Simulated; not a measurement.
**Strain response of AgI**

The calculation used DFT PBE, scalar-relativistic, plane waves, PAW. (420 eV cutoff, 6×6×4 k-mesh, Gaussian smearing of 0.02 eV, no spin polarisation)

Reference structure (relaxed):

```xyz
4
Lattice="4.6849 0.0000 0.0000 0.0000 4.6849 0.0000 0.0000 0.0000 6.6339" Properties=species:S:1:pos:R:3 pbc="T T T"
Ag    2.3424    0.0000    1.6585
Ag    0.0000    2.3424    4.9754
I     0.0000    0.0000    0.0000
I     2.3424    2.3424    3.3169
```

Deformation: uniaxial strain along c, with the lengths of a and b and the atoms relaxed and the angles held, all within the symmetry that the strain leaves. Energies are extrapolated to zero smearing. Gaps are Kohn–Sham gaps over the whole zone.

Spin-orbit coupling is left out, which matters for the bands and energies of heavy elements.

```
strain (%)  ΔE (meV/atom) a (Å) b (Å) c (Å) gap (eV)
      -6.0            3.6  4.809  4.809  6.236      1.27
      -4.0            1.6  4.768  4.768  6.369      1.29
      -2.0            0.4  4.726  4.726  6.501      1.31
      +0.0            0.0  4.685  4.685  6.634      1.34
      +2.0            0.5  4.644  4.644  6.767      1.33
      +4.0            1.9  4.603  4.603  6.899      1.31
      +6.0            4.4  4.563  4.563  7.032      1.29
```

**Question.** What stiffness (1/V) d²E/dε² at zero strain does a cubic fit over all points give?

**Answer.** A cubic fit gives (1/V) d²E/dε² = 10 GPa at zero strain (Young's modulus along this axis, angles held).

**Question.** How does the free axis a answer a small strain?

**Answer.** Between the innermost points its strain is -0.44 times the applied one.

**Question.** How fast does the gap move with strain on either side?

**Answer.** 14 meV per percent on the compressed side and -8 meV per percent on the stretched side.

Run times: 13 of the runs behind this (inputs of 4 atoms) took 8.8 to 50 s of wall time each (median 37 s), on one thread (processor not recorded). For example: PBE single point, 8.8 s; PBE cell relaxation (5 runs), 46 to 50 s each. Launch command of the longest: `dft run input.yaml --threads 1 --pin off --max-ram 1331MiB --backend cpu --events-out ev --progress --plain --runs-dir out`. This isn't a like-for-like benchmark. The program was a development build.
